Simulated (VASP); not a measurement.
LaCuSb2:

```xyz
8
Lattice="4.3965 0.0000 0.0000 0.0000 4.3965 0.0000 0.0000 0.0000 10.3795" Properties=species:S:1:pos:R:3 pbc="T T T"
La    0.0000    2.1983    7.7920
La    2.1983    0.0000    2.5875
Cu    2.1983    2.1983    5.1897
Cu    0.0000    0.0000    5.1897
Sb    2.1983    2.1983    0.0000
Sb    0.0000    0.0000    0.0000
Sb    0.0000    2.1983    3.7018
Sb    2.1983    0.0000    6.6777
```

The cell is a database's computed one.

```yaml
Program: VASP 6.6.1
Task: relaxation of cell and atoms
Functional: PBEsol
Potentials_or_basis: VASP PAW PBE potentials, release 64 (La, Cu, Sb)
Cutoff: 600 eV
k_mesh: 8 × 8 × 4
Occupations: methfessel-paxton, width 0.1 eV
Spin: no spin polarisation
```

At the start: pressure -2.8 GPa; volume 25.08 Å³/atom.

**Question.** Where does the relaxation end?

**Answer.** Over 17 steps the energy falls by 11.3 meV/atom and the volume is 24.04 Å³/atom (-4.1 %); space group P4/nmm (No. 129, to 0.05 Å).

The path:
| step | energy change (eV) | largest force (eV/Å) | pressure (GPa) | volume (Å³) |
| --- | --- | --- | --- | --- |
| 1 | 0.0000 | 0.2429 | -2.79 | 200.63 |
| 2 | -0.0458 | 0.3888 | 2.19 | 188.23 |
| 3 | -0.0742 | 0.2972 | 0.12 | 192.80 |
| 4 | -0.0834 | 0.1924 | 0.06 | 192.67 |
| 5 | -0.0891 | 0.0294 | 0.01 | 192.47 |
| 6 | -0.0902 | 0.0129 | -0.04 | 192.53 |
| 7 | -0.0906 | 0.0240 | -0.12 | 192.60 |
| 8 | -0.0906 | 0.0159 | -0.17 | 192.58 |
| 9 | -0.0903 | 0.0228 | 0.26 | 191.63 |
| 10 | -0.0907 | 0.0203 | 0.01 | 192.19 |
| 11 | -0.0907 | 0.0205 | 0.03 | 192.22 |
| 12 | -0.0907 | 0.0189 | -0.07 | 192.40 |
| 13 | -0.0907 | 0.0195 | 0.00 | 192.26 |
| 14 | -0.0907 | 0.0188 | 0.05 | 192.25 |
| 15 | -0.0907 | 0.0111 | -0.13 | 192.52 |
| 16 | -0.0907 | 0.0178 | -0.02 | 192.32 |
| 17 | -0.0908 | 0.0072 | 0.00 | 192.32 |

Final structure:
```
La Cu Sb
1.0
     4.33940    0.00000    0.00000
     0.00000    4.33940    0.00000
     0.00000    0.00000   10.21308
La Cu Sb
2 2 4
Direct
  0.00000 0.50000 0.74765
  0.50000 0.00000 0.25235
  0.50000 0.50000 0.50000
  0.00000 0.00000 0.50000
  0.50000 0.50000 0.00000
  0.00000 0.00000 0.00000
  0.00000 0.50000 0.35210
  0.50000 0.00000 0.64790
```

Caveat: the PAW data sets were made with another functional, which shifts forces and pressure a little.

Run time: the PBEsol cell relaxation behind this (8 atoms in its input) took 17 min of wall time on 4 MPI ranks of Intel Xeon 6975P-C (Granite Rapids). Launch command: `mpirun -np 4 vasp_std > vasp.out`. The host was shared with other jobs, which can slow a run.
